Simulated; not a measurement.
## YBC: energy along a strain

YBC, P6_3/mmc, a = 3.019 Å, c = 8.078 Å. The structure is a Materials Project entry; whether it is the stable form wasn't checked. The program: PBE, PAW, 420 eV, Γ-centred 18×18×6 mesh on 6 atoms, Gaussian smearing 0.15 eV; no spin polarisation. Cell vectors (Å): 3.019 0.000 0.000; -1.510 2.615 0.000; 0.000 0.000 8.078. The cell is strained by x per cent times the pattern (0 0 0 0 1 0) in the order xx yy zz yz xz xy (engineering shears), with fractional coordinates held. y is the free energy over the start, V0 = 10.629 Å³/atom. Symmetry makes y even in x.

```tsv
x (%)	y (meV/atom)
-4.00	9.83
-2.00	2.46
0.00	0.00
0.50	0.15
1.00	0.62
1.50	1.38
2.50	3.84
3.00	5.53
3.50	?
```

Q: Fit y = c2 x² + c4 x⁴ to the other rows, get the stiffness along the pattern, and predict the missing energy.

A: Least squares on the rows shown. y = 0.6146 x² − 1.581×10⁻⁵ x⁴. The clamped-ion stiffness p·C·p = 2 × 6.146 eV × 160.2 / 10.629 Å³ = 185 GPa, which is C55 in these axes. At x = 3.50 the fit asked for gives 7.53 meV/atom. The run gave 7.52 meV/atom, so the fit is 0.01 meV/atom too high, a small miss on the scale of the series.

Cost: 9 runs of about 10 core-minutes in all, on Arm Neoverse N1 (shared hosts).